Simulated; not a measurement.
# MgZnO2: the band gap up the ladder of functionals

The task here is to estimate one member of a computed series from the others.

Code: an electronic-structure code. PAW datasets, plane waves. No spin polarisation and no zero-point or thermal motion.

## Starting point

The cell was relaxed beforehand with r2SCAN.

The symmetry is P3m1 (No. 156, trigonal); a = 3.261 Å, c = 5.129 Å in the conventional setting, 11.81 Å³ an atom. Mg has 4 O at 1.96–1.98 Å; Zn has 4 O at 1.98 Å; O has 3 Zn at 1.98 Å and 1 Mg at 1.98 Å; O has 3 Mg at 1.96 Å and 1 Zn at 1.98 Å.

Coordinates:

```cif
data_structure
_symmetry_space_group_name_H-M 'P3m1'
_symmetry_Int_Tables_number 156
_cell_length_a 3.2607
_cell_length_b 3.2607
_cell_length_c 5.1291
_cell_angle_alpha 90.000
_cell_angle_beta 90.000
_cell_angle_gamma 120.000
_cell_volume 47.23
loop_
_atom_site_label
_atom_site_type_symbol
_atom_site_symmetry_multiplicity
_atom_site_Wyckoff_symbol
_atom_site_fract_x
_atom_site_fract_y
_atom_site_fract_z
_atom_site_occupancy
Mg1 Mg 1 b 0.33333 0.66667 0.49679 1
Zn1 Zn 1 c 0.66667 0.33333 0.00291 1
O1 O 1 b 0.33333 0.66667 0.88351 1
O2 O 1 c 0.66667 0.33333 0.38878 1
```

Set-up of the first run:

Contents of input.yaml:

```yaml
crystal:
  lattice:
    - [3.2606956138, 0.0, 0.0]
    - [-1.6303478069, 2.8238452356, 0.0]
    - [0.0, 0.0, 5.1291429585]
  atoms:
    - { symbol: Mg, position: [0.3333333333, 0.6666666667, 0.4967934019] }
    - { symbol: Zn, position: [0.6666666667, 0.3333333333, 0.0029107466] }
    - { symbol: O, position: [0.3333333333, 0.6666666667, 0.8835121013] }
    - { symbol: O, position: [0.6666666667, 0.3333333333, 0.3887837502] }
kpoints:
  mp_grid: { grid: [12, 12, 6] }
  band_path:
    path:
      - [[0.0, 0.0, 0.0], [0.5, 6.183953605651e-17, -4.575084961068e-18], [0.3333333333333, 0.3333333333333, -3.050056640712e-18], [0.0, 0.0, 0.0], [1.269490655766e-34, -5.734339899633e-35, 0.5], [0.5, 6.230112409738e-17, 0.5], [0.3333333333333, 0.3333333333333, 0.5], [1.269490655766e-34, -5.734339899633e-35, 0.5]]
      - [[0.5, 6.230112409738e-17, 0.5], [0.5, 6.183953605651e-17, -4.575084961068e-18]]
      - [[0.3333333333333, 0.3333333333333, 0.5], [0.3333333333333, 0.3333333333333, -3.050056640712e-18]]
    npoints: 10
hamiltonian:
  xc: pbe
scf:
  occupations: { method: fermi_dirac, width: 0.02 }
  n_extra_bands: 5
output:
  forces: true
  stress: true
  eigenvalues: true
```

On the command line:

```console
dft run input.yaml --threads 2 --pin off --max-ram 2211MiB --backend cpu --events-out ev --progress --plain --runs-dir out
```

Steps of the session up to this table: PBE band path; r2SCAN; HSE06 at the same geometry; PBE0; LDA at the same geometry; DDH-PBE0 at the same geometry; Single point with LC-ωPBE; Hartree-Fock at the same geometry.

One table of the session follows, with a row left open; its other results are not shown here.

| level | gap (eV) |
| --- | --- |
| PBE | 1.82 |
| r2SCAN | 2.31 |
| HSE06 | ? |
| PBE0 | 4.24 |
| LDA | 1.75 |
| DDH-PBE0 | 4.41 |
| LC-ωPBE | 8.81 |
| Hartree-Fock | 12.22 |

Estimate the missing values for HSE06.

The run gave: gap (eV): 3.54. In the column «gap (eV)» it lies between r2SCAN (2.31) and PBE0 (4.24).

Meshes: PBE 12×12×6, r2SCAN 12×12×6, HSE06 6×6×4, PBE0 6×6×4, LDA 12×12×6, DDH-PBE0 6×6×4, LC-ωPBE 6×6×4, Hartree-Fock 6×6×4.

In words: LDA gives the least gap, 1.75 eV, and Hartree-Fock the largest, 12.22 eV. Against HSE06, PBE is short by 1.72 eV, at 52 % of it, and r2SCAN 65 %. PBE0 lies 0.70 eV above HSE06, which differs from it by screening the long-range exchange.

To keep in mind: Warnings in the runs' records: stress exchange threshold loose, stress scf threshold loose.

Timing: 8 timed runs behind this (inputs of 4 atoms) took 6.1 s to 1.7 min of wall time each (median 41 s), on 2 threads of Arm Neoverse V2. Of these: LDA single point, 6.1 s; PBE band structure, 7.2 s; r2SCAN single point, 14 s; LC-wPBE single point, 32 s; PBE0 single point, 50 s; HSE06 single point, 50 s. Each time covers all that its run computed. The hosts were shared, so the times are rough. The program was a development build.
